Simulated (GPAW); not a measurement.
# AlAu (Pm-3m) in GPAW: further runs

One crystal, AlAu, is run at these levels: PBEsol; tasks: band structure, single point.

All numbers are computed with GPAW 26.7.0; they aren't measurements. Logs are shortened: lines on timing, memory, paths and dates and some standing lists are left out, and cuts for length are marked. The log counts tension as positive stress, the text compression.

### 1 The structure

The structure is cubic, space group Pm-3m (No. 221). Conventional cell: a = 3.224 Å, b = 3.224 Å, c = 3.224 Å, α = 90.00°, β = 90.00°, γ = 90.00°. Au (site symmetry m-3m) has 8 Al at 2.79 Å as nearest neighbours. Around Al (site symmetry m-3m) lie 8 Au at 2.79 Å.

The cell comes from a database or a generator and needn't be the stable form of this composition.

### 2 Band structure, PBEsol

The input, run.py:

```python
from ase import Atoms
from ase.dft.bandgap import bandgap
from ase.io import write
from ase.units import GPa
from gpaw import GPAW, PW, setup_paths

setup_paths.insert(0, '.')

atoms = Atoms(['Au', 'Al'],
              cell=[[3.223942, 0.0, 0.0],
                    [0.0, 3.223942, 0.0],
                    [0.0, 0.0, 3.223942]],
              scaled_positions=[[0.5, 0.5, 0.5],
                                [0.0, 0.0, 0.0]],
              pbc=True)

calc = GPAW(mode=PW(600),
            xc='PBEsol',
            kpts={'size': (8, 8, 8), 'gamma': True},
            occupations={'name': 'fermi-dirac', 'width': 0.05},
            nbands=17,
            convergence={'density': 1e-05, 'energy': 1e-05},
            maxiter=150,
            txt='gpaw.txt')
atoms.calc = calc
energy = atoms.get_potential_energy()
forces = atoms.get_forces()
stress = atoms.get_stress()
calc.write('gs.gpw')
write('result.traj', atoms)
print(f'Energy: {energy:.6f} eV')
print('Forces (eV/A):')
print(forces.round(4))
print('Stress (GPa):', (stress / GPa).round(3))
print('Fermi level:', round(calc.get_fermi_level(), 4), 'eV')
print(f'Gap: {bandgap(calc)[0]:.4f} eV, direct: {bandgap(calc, direct=True)[0]:.4f} eV')

path = atoms.cell.bandpath('GXMGRX,MR', npoints=60, eps=1e-4)
bs_calc = calc.fixed_density(kpts=path, symmetry='off', nbands=27,
                             convergence={'bands': 'CBM+6.0', 'eigenstates': 1e-6}, txt='bands.txt')
bs = bs_calc.band_structure()
bs.write('bs.json')
print(f'Gap on the path: {bandgap(bs_calc)[0]:.4f} eV')
```

Potentials or basis: PAW data sets generated in the run's folder for this functional, pw.

Launch:

```bash
$ gpaw-setup -f PBEsol Al Au
$ OMP_NUM_THREADS=1 python run.py
```

gpaw.txt:

```text
__  _  _
 | _ |_)|_||  |
 |__||  | ||/\| - 26.7.0

Input parameters:
  mode=PW(ecut=600.0),
  convergence={'density': 1e-05, 'energy': 1e-05},
  kpts=MonkhorstPack(size=(8, 8, 8), gamma=True),
  maxiter=150,
  nbands=17,
  occupations=Occupations(name='fermi-dirac', width=0.05),
  xc=XC(name='PBEsol')

Diagonalizing LCAO Hamiltonian
Converting LCAO to pw mode
   .-------.
  /|       |
 * |       |
 | |  Au   |
 | .-------.
 |/       /
 Al------*

Atoms  # Å, Bohr magnetons
|   | symbol |        x |        y |        z |    initial magnetic moments |
|---|--------|----------|----------|----------|-----------------------------|
| 0 |     Au | 1.611971 | 1.611971 | 1.611971 | ( 0.0000,  0.0000,  0.0000) |
| 1 |     Al | 0.000000 | 0.000000 | 0.000000 | ( 0.0000,  0.0000,  0.0000) |

Unit cell  # Å
| periodic |        x |        y |        z |  lengths |    angles |
|----------|----------|----------|----------|----------|-----------|
|      yes | 3.223942 | 0.000000 | 0.000000 | 3.223942 | 90.000000 |
|      yes | 0.000000 | 3.223942 | 0.000000 | 3.223942 | 90.000000 |
|      yes | 0.000000 | 0.000000 | 3.223942 | 3.223942 | 90.000000 |

Number of symmetries: 48
Symmetry operations  # r_c * U_cc + t_c -> r_c
|    | kind |            matrix            |
|----|------|------------------------------|
|  0 |  E   |  1, 0, 0,  0, 1, 0,  0, 0, 1 |
|  1 |  σ   |  1, 0, 0,  0, 1, 0,  0, 0,-1 |
|  2 |  σ   |  1, 0, 0,  0, 0, 1,  0, 1, 0 |
|  3 |  C4  |  1, 0, 0,  0, 0, 1,  0,-1, 0 |
|  4 |  C4  |  1, 0, 0,  0, 0,-1,  0, 1, 0 |
|  5 |  σ   |  1, 0, 0,  0, 0,-1,  0,-1, 0 |
|  6 |  σ   |  1, 0, 0,  0,-1, 0,  0, 0, 1 |
|  7 |  C2  |  1, 0, 0,  0,-1, 0,  0, 0,-1 |
|  8 |  σ   |  0, 1, 0,  1, 0, 0,  0, 0, 1 |
|  9 |  C2  |  0, 1, 0,  1, 0, 0,  0, 0,-1 |
| 10 |  C3  |  0, 1, 0,  0, 0, 1,  1, 0, 0 |
| 11 |  S6  |  0, 1, 0,  0, 0, 1, -1, 0, 0 |
| 12 |  S6  |  0, 1, 0,  0, 0,-1,  1, 0, 0 |
| 13 |  C3  |  0, 1, 0,  0, 0,-1, -1, 0, 0 |
| 14 |  C4  |  0, 1, 0, -1, 0, 0,  0, 0, 1 |
| 15 |  S4  |  0, 1, 0, -1, 0, 0,  0, 0,-1 |
| 16 |  C3  |  0, 0, 1,  1, 0, 0,  0, 1, 0 |
| 17 |  S6  |  0, 0, 1,  1, 0, 0,  0,-1, 0 |
| 18 |  σ   |  0, 0, 1,  0, 1, 0,  1, 0, 0 |
| 19 |  C4  |  0, 0, 1,  0, 1, 0, -1, 0, 0 |
| 20 |  C2  |  0, 0, 1,  0,-1, 0,  1, 0, 0 |
| 21 |  S4  |  0, 0, 1,  0,-1, 0, -1, 0, 0 |
| 22 |  S6  |  0, 0, 1, -1, 0, 0,  0, 1, 0 |
| 23 |  C3  |  0, 0, 1, -1, 0, 0,  0,-1, 0 |
| 24 |  S6  |  0, 0,-1,  1, 0, 0,  0, 1, 0 |
| 25 |  C3  |  0, 0,-1,  1, 0, 0,  0,-1, 0 |
| 26 |  C4  |  0, 0,-1,  0, 1, 0,  1, 0, 0 |
| 27 |  σ   |  0, 0,-1,  0, 1, 0, -1, 0, 0 |
| 28 |  S4  |  0, 0,-1,  0,-1, 0,  1, 0, 0 |
| 29 |  C2  |  0, 0,-1,  0,-1, 0, -1, 0, 0 |
| 30 |  C3  |  0, 0,-1, -1, 0, 0,  0, 1, 0 |
| 31 |  S6  |  0, 0,-1, -1, 0, 0,  0,-1, 0 |
| 32 |  C4  |  0,-1, 0,  1, 0, 0,  0, 0, 1 |
| 33 |  S4  |  0,-1, 0,  1, 0, 0,  0, 0,-1 |
| 34 |  S6  |  0,-1, 0,  0, 0, 1,  1, 0, 0 |
| 35 |  C3  |  0,-1, 0,  0, 0, 1, -1, 0, 0 |
| 36 |  C3  |  0,-1, 0,  0, 0,-1,  1, 0, 0 |
| 37 |  S6  |  0,-1, 0,  0, 0,-1, -1, 0, 0 |
| 38 |  σ   |  0,-1, 0, -1, 0, 0,  0, 0, 1 |
| 39 |  C2  |  0,-1, 0, -1, 0, 0,  0, 0,-1 |
| 40 |  σ   | -1, 0, 0,  0, 1, 0,  0, 0, 1 |
| 41 |  C2  | -1, 0, 0,  0, 1, 0,  0, 0,-1 |
| 42 |  C2  | -1, 0, 0,  0, 0, 1,  0, 1, 0 |
| 43 |  S4  | -1, 0, 0,  0, 0, 1,  0,-1, 0 |
| 44 |  S4  | -1, 0, 0,  0, 0,-1,  0, 1, 0 |
| 45 |  C2  | -1, 0, 0,  0, 0,-1,  0,-1, 0 |
| 46 |  C2  | -1, 0, 0,  0,-1, 0,  0, 0, 1 |
| 47 |  i   | -1, 0, 0,  0,-1, 0,  0, 0,-1 |

BZ-sampling:
  Number of BZ points: 512
  Number of IBZ points: 35

  Monkhorst-Pack size: [8, 8, 8]
  Monkhorst-Pack shift: [0.0625, 0.0625, 0.0625]

K-points  # in reciprocal-cell coordinates
|     |                                coordinates |     weight |
|-----|--------------------------------------------|------------|
|   0 | (  0.00000000,   0.00000000,   0.00000000) | 0.00195312 |
|   1 | (  0.12500000,   0.00000000,   0.00000000) | 0.01171875 |
|   2 | (  0.12500000,   0.12500000,   0.00000000) | 0.02343750 |
|   3 | (  0.12500000,   0.12500000,   0.12500000) | 0.01562500 |
|   4 | (  0.25000000,   0.00000000,   0.00000000) | 0.01171875 |
|   5 | (  0.25000000,   0.12500000,   0.00000000) | 0.04687500 |
|   6 | (  0.25000000,   0.12500000,   0.12500000) | 0.04687500 |
|   7 | (  0.25000000,   0.25000000,   0.00000000) | 0.02343750 |
|   8 | (  0.25000000,   0.25000000,   0.12500000) | 0.04687500 |
|   9 | (  0.25000000,   0.25000000,   0.25000000) | 0.01562500 |
| ... |                                            |            |
|  34 | (  0.50000000,   0.50000000,   0.50000000) | 0.00195312 |

Plane wave coefficients: 1141
Cutoff: 600.0 eV

Spin-components: 1 (collinear spins)
Bands:           17
Projectors:      11
Spin-degeneracy: 2
Datatype:        complex128

Parallelization:
  kpt:    1
  domain: 1
  band:   1

Density:
  Valence electrons: 14.0
  Components: 1
  Grid points: [20 20 20]
  Charge: 0.0  # |e|

Potential:
  Grid points: [20 20 20]

species:
  Au:
    name:    Gold
    Z:       79.0
    valence: 11
    core:    68
    charge:  0.0  # [|e|]
    compensation charges:
      type: gauss
      rc: 0.42  # [Å]
      lmax: 2
    cutoffs:
      filter: 2.33  # [Å]
      core: 2.81  # [Å]
    projectors
    | kind |    occ | energy [eV] | rcut [Å] |
    |------|--------|-------------|----------|
    |   6s |  1.000 |      -5.766 |    1.323 |
    |   6p |  0.000 |      -0.708 |    1.323 |
    |   5d | 10.000 |      -6.915 |    1.323 |
    |    s |        |      21.446 |    1.323 |
    |    p |        |      26.504 |    1.323 |
    |    d |        |      20.296 |    1.323 |

    Using partial waves for Au as LCAO basis

  Al:
    name:    Aluminium
    Z:       13.0
    valence: 3
    core:    10
    charge:  0.0  # [|e|]
    compensation charges:
      type: gauss
      rc: 0.34  # [Å]
      lmax: 2
    cutoffs:
      filter: 1.91  # [Å]
      core: 2.36  # [Å]
    projectors
    | kind |    occ | energy [eV] | rcut [Å] |
    |------|--------|-------------|----------|
    |   3s |  2.000 |      -7.715 |    1.085 |
    |   3p |  1.000 |      -2.689 |    1.085 |
    |    s |        |      19.497 |    1.085 |
    |    p |        |      24.522 |    1.085 |
    |    d |        |       0.000 |    1.085 |

    Using partial waves for Al as LCAO basis

Reference energy: -523045.783449  # eV

eigensolver:
  PPCG
  Converge bands: occupied
  niter=2

density mixing:
  MSR1-Mixer
  Pratt-step length: 0.05
  Maximum mixing coefficient: 0.75
  Old densities: 10
  SVD Regularization: 0.005
  Good broyden scale: 1.0
  Trust region scale: 1.0
  Backstep threshold: 4.0
  History deletion threshold: 6.0
  Fourier metric: weight=20.0, sigma=0.015

occupation numbers:
  Fermi-Dirac:
    width: 0.0500  # eV

poisson solver:
  ecut: 4800.0  # eV

xc functional:
  name: PBEsol with 2 nearest neighbor stencil

convergence criteria:
- Maximum integral of absolute [dens]ity change: 1e-05 electrons / valence electron
- Maximum [total energy] change in last 3 cyles: 1e-05 eV / valence electron
- Maximum integral of absolute [eigenst]ate change: 4e-08 eV^2 / valence electron
maximum number of iterations: 150

SCF iterations
|iter     | |      energy | eigst |  dens |
|---------|-|-------------|-------|-------|
|iter:   1| |   -9.505892 | +0.24 |       |
|iter:   2| |   -9.217646 | -2.38 | -0.86 |
|iter:   3| |   -8.501178 | -1.54 | -0.93 |
|iter:   4| |   -8.476267 | -3.34 | -1.54 |
|iter:   5| |   -8.471091 | -3.86 | -1.92 |
|iter:   6| |   -8.470949 | -5.00 | -2.68 |
|iter:   7| |   -8.470952 | -5.87 | -3.32 |
|iter:   8| |   -8.470952c| -8.13c| -4.21 |
|iter:   9| |   -8.470952c| -7.46c| -4.57 |
|iter:  10| |   -8.470952c| -8.26c| -5.63c|

Converged in 10 steps
Energy contributions relative to reference atoms: (reference = -523045.783449)

Energy contributions:
  Kinetic:         -15.916251
  Coulomb:          14.627847
  Zero:              0.190513
  External:          0.000000
  Xc:               -7.369531
  Entropy:          -0.007058
  Spinorbit:         0.000000
  ----------------------------
  Free energy:      -8.474481
  Extrapolated:     -8.470952

dipole moment: (-5.529813, -5.529813, -5.529813)  # |e|*Ang

Fermi level: 9.311
Eigenvalues  # (at kpt = [0.000, 0.000, 0.000])
| band index |      eig [eV] | occ [0-2] |
|------------|---------------|-----------|
|          0 |        -2.027 |     2.000 |
|          1 |         2.696 |     2.000 |
|          2 |         2.696 |     2.000 |
|          3 |         4.590 |     2.000 |
|          4 |         4.590 |     2.000 |
|          5 |         4.590 |     2.000 |
|          6 |        12.179 |     0.000 |
|          7 |        12.179 |     0.000 |
|          8 |        12.179 |     0.000 |
|          9 |        15.956 |     0.000 |
|         10 |        16.684 |     0.000 |
|         11 |        16.684 |     0.000 |
|         12 |        26.466 |     0.000 |
|         13 |        26.466 |     0.000 |
|        ... |               |           |
|         16 |        27.913 |     0.000 |

No gap
No difference between direct/indirect transitions

Forces  # eV/Ang
|       x |       y |       z |
|---------|---------|---------|
| 0.00000 | 0.00000 | 0.00000 |  # Au   0
| 0.00000 | 0.00000 | 0.00000 |  # Al   1

Stress tensor  # eV/Ang^3
|        x |        y |        z |
|----------|----------|----------|
| 0.028314 | 0.000000 | 0.000000 |
| 0.000000 | 0.028314 | 0.000000 |
| 0.000000 | 0.000000 | 0.028314 |

# Writing to gs.gpw (mode='')
```

Wall time 45 s (1 thread of Arm Neoverse N1, shared host); peak memory 0.21 GiB.

Results:

```
Free energy             : -8.4745 eV
Pressure                : -4.5 GPa
Band gap along the path : none (metal or under the smearing width)
```

Levels at the corners of the path, in eV from the Fermi level:
```tsv
point	band 4	band 5	band 6	band 7	band 8	band 9	band 10	band 11
Γ	-4.72	-4.72	-4.72	2.87	2.87	2.87	6.64	7.37
X	-5.60	-5.60	-4.61	-3.32	5.93	7.35	7.35	7.89
M	-5.38	-3.90	-3.49	-3.49	-1.27	0.69	7.30	11.07
Γ	-4.72	-4.72	-4.72	2.87	2.87	2.87	6.64	7.37
R	-3.86	-3.86	-0.37	0.89	0.89	0.89	2.16	3.56
X	-5.60	-5.60	-4.61	-3.32	5.93	7.35	7.35	7.89
M	-5.38	-3.90	-3.49	-3.49	-1.27	0.69	7.30	11.07
R	-3.86	-3.86	-0.37	0.89	0.89	0.89	2.16	3.56
```

Caveat: with these Cu and Au data sets, volumes or pressures lay over 1.5 % or 2 GPa off other programs in two to four cells of ten; spin-orbit coupling is left out, which moves the levels of the heavy elements.

[end of part 1 of 2]
